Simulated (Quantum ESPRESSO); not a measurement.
# SnS2 (Berndtite-2T) under changes of volume

One of the cells (22.432 Å³/atom); the others are scaled copies at fixed shape and fractional positions:

```
Sn S
1.0
     3.63900    0.00000    0.00000
    -1.81950    3.15147    0.00000
     0.00000    0.00000    5.86800
Sn S
1 2
Direct
  0.00000 0.00000 0.00000
  0.66667 0.33333 0.75000
  0.33333 0.66667 0.25000
```

| Quantity | Value |
| --- | --- |
| Program | Quantum ESPRESSO 7.5 |
| Functional | PBEsol |
| Potentials or basis | PseudoDojo 0.4 SR PBEsol stringent |
| Cutoff | 1388 eV |
| Density cutoff | 5551 eV |
| k mesh | 8 × 8 × 5 |
| Occupations | fermi-dirac, width 0.05 eV |
| Spin | no spin polarisation |

| volume (Å³/atom) | energy over the lowest point (meV/atom) | pressure (GPa) | gap on the mesh (eV) | largest force (eV/Å) |
| --- | --- | --- | --- | --- |
| 21.086 | 35.80 | 7.4 | 1.49 | 0.783 |
| 21.535 | 18.41 | 5.1 | 1.45 | 0.539 |
| 21.983 | 7.06 | 3.0 | 1.41 | 0.314 |
| 22.432 | ? | ? | ? | ? |
| 22.880 | 0.00 | -0.4 | 1.32 | 0.083 |
| 23.329 | 3.19 | -1.9 | 1.28 | 0.258 |
| 23.778 | 10.22 | -3.2 | 1.24 | 0.420 |

Problem. What does the run at 22.432 Å³/atom give?

Solution. Energy over the lowest point 1.12 meV/atom; pressure 1.2 GPa; gap on the mesh 1.36 eV; largest force 0.107 eV/Å.

Worked out: A Birch-Murnaghan fit of order 3 (a polynomial in V^(-2/3)) to the other rows has its minimum at 22.77 Å³/atom with B0 = V·E''(V) = 80 GPa and B' = 4.7 at fixed shape and positions, which overstates the stiffness. It gives 1.12 meV/atom at 22.432 Å³/atom, against the run's 1.12, and -dE/dV = 1.2 GPa, against 1.2. A straight line through the other rows of the gap, of slope -2.1 eV per unit of ln V, gives 1.36 eV, against the run's 1.36.

Energies are extrapolated to zero smearing.

Caveats: spin-orbit coupling is left out, which moves the levels of the heavy elements; an odd mesh through Γ misses points on the zone boundary, where band edges often lie; this functional lacks dispersion, which binds the layers, so the pressure and a relaxed spacing across them are unreliable.

Cost: 6 timed runs behind this (PBEsol single point; inputs of 3 atoms) took 78 to 94 s of wall time each (median 88 s), on one thread of AMD EPYC 7B13 (Zen 3). Launch command: `OMP_NUM_THREADS=1 pw.x -in pw.in > pw.out`. The hosts were shared, so the times are rough.
